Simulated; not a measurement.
Take a crystal in which Ru has been replaced by Pd on all its sites, with the cell rescaled by a rough guess (in some cases also distorted within its space group) and nothing relaxed:

```
Al Pd
1.0
     2.91271    0.00000    0.00000
     0.00000    2.91271    0.00000
     0.00000    0.00000    2.91271
Al Pd
1 1
Direct
  0.00000 0.00000 0.00000
  0.50000 0.50000 0.50000
```

Computed with DFT PBEsol, scalar-relativistic, plane waves, PAW.

Settings: cutoff 420 eV, Γ-centred mesh 14×14×14 on the computed 2-atom cell, Gaussian smearing of 0.10 eV; no spin polarisation.

(1) What pressure does the cell carry?

(2) Is it a metal on this mesh?

(3) What is its energy against the elements in their standard states?

Answers

(1) The pressure is 30.2 GPa (positive in compression), so the cell would expand.

(2) Yes, a band crosses the Fermi level.

(3) -0.749 eV/atom at this unrelaxed geometry, with the elements in the same functional.

Cost: 3 timed runs behind this took 0.42 to 4.8 s of wall time each, on 1 to 4 threads (processor not recorded). Of these: PBEsol single point, 4.8 s on one thread. The program was a development build.
